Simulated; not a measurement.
# LiTaSiO5: gradients before and after relaxing the atoms

Start: an entry of the Crystallography Open Database (COD), taken as it stands.

Space group P2_1/c (No. 14); a = 7.3960, b = 7.9300, c = 7.4440 Å, β = 119.18°.

```csv
site,Wyckoff,site symmetry,x,y,z
Li,4e,1,0.7480,0.0660,0.8020
Ta,4e,1,0.7482,0.7599,0.5094
Si,4e,1,0.2505,0.6079,0.2568
O13,4e,1,0.2493,0.1714,0.2483
O17,4e,1,0.9449,0.2657,0.8574
O21,4e,1,0.7312,0.9867,0.4111
O25,4e,1,0.5576,0.2396,0.1431
O29,4e,1,0.7608,0.9884,0.0722
```

One atom of each set is listed.

All values are calculated (DFT, PBE, plane waves and PAW, scalar-relativistic, 420 eV cutoff, Γ-centred 4×3×4 k-points, Fermi–Dirac smearing 0.02 eV), not measured.

The largest force at the start is 0.50 eV/Å. Relaxing the ions at fixed cell moves them by 0.055 Å at most (atom 18, O) and 0.036 Å rms.

```tsv
site	moved (Å)	first shell before	first shell after	V_zz before (10²¹ V/m²)	η before
Li	0.034	4 O at 1.92–2.06 Å	4 O at 1.93–2.01 Å	-0.13	0.52
Ta	0.018	6 O at 1.88–2.05 Å	6 O at 1.90–2.04 Å	8.11	0.91
Si	0.023	4 O at 1.62–1.63 Å	4 O at 1.63 Å	-1.15	0.23
O13	0.012	2 Ta at 1.88–2.05 Å, 1 Li at 1.92 Å	2 Ta at 1.90–2.03 Å, 1 Li at 1.93 Å	-1.25	0.90
O17	0.055	1 Si at 1.62 Å, 1 Ta at 1.99 Å, 1 Li at 2.05 Å	1 Si at 1.63 Å, 1 Ta at 1.99 Å, 1 Li at 2.00 Å	5.66	0.33
O21	0.035	1 Si at 1.63 Å, 1 Ta at 1.92 Å, angle 146°	1 Si at 1.63 Å, 1 Ta at 1.93 Å, angle 146°	5.32	0.05
O25	0.045	1 Si at 1.62 Å, 1 Ta at 1.98 Å, 1 Li at 2.03 Å	1 Si at 1.63 Å, 1 Ta at 1.98 Å, 1 Li at 2.01 Å	5.54	0.28
O29	0.047	1 Si at 1.62 Å, 1 Ta at 2.02 Å, 1 Li at 2.06 Å	1 Si at 1.63 Å, 1 Li at 2.00 Å, 1 Ta at 2.04 Å	5.81	0.13
```

**Question.** How do the gradients change?

**Answer.** 

```tsv
site	V_zz after	η after	change of V_zz
Li	-0.10	0.63	+0.03
Ta	-10.24	0.92	–
Si	-1.23	0.31	-0.08
O13	-1.55	0.56	-0.30
O17	5.76	0.33	+0.10
O21	5.49	0.04	+0.17
O25	5.59	0.31	+0.05
O29	6.07	0.15	+0.26
```

The largest change of V_zz along a kept axis is on O13, from -1.25 to -1.55. The whole tensor moves most on Ta, by 6.48 along its most changed direction. In per cent, |V_zz| changes by +7 on Si, +1 to +24 on O (all sites that start above 0.5, bar those whose gradient vanishes or changes sign or whose main axis turns by over 40°). Where |V_zz| stays above 0.1 and the axes keep their order, η moves most on O13, from 0.90 to 0.56. On Si V_xx and V_yy change places (or their axes turn by over 50°), so the two values of η hide a larger change. On Ta the largest principal value lies along another axis in the second run, so the two V_zz can't be compared directly.

Without spin–orbit coupling the gradients at and beside Ta can be off by some per cent, at some sites by more. With these PAW files V_zz is typically within 2 to 3 % of all-electron values, but misses above 10 % occur on Li, Ta.
Before: At this cell the PBE pressure is 7 GPa, so with PBE the cell would grow if it were relaxed.
After: At this cell the principal stresses reach 6 GPa in size with PBE, which can matter for small gradients.

Timing: of two timed runs behind this (inputs of 32 atoms), the shorter took 2 min of wall time and the longer 7.9 min, on one thread of Arm Neoverse V1. Launch command: `dft run input.yaml --threads 1 --pin off --max-ram 3072MiB --backend cpu --events-out ev --progress --plain --runs-dir out`. The hosts were shared, and the program was a development build.
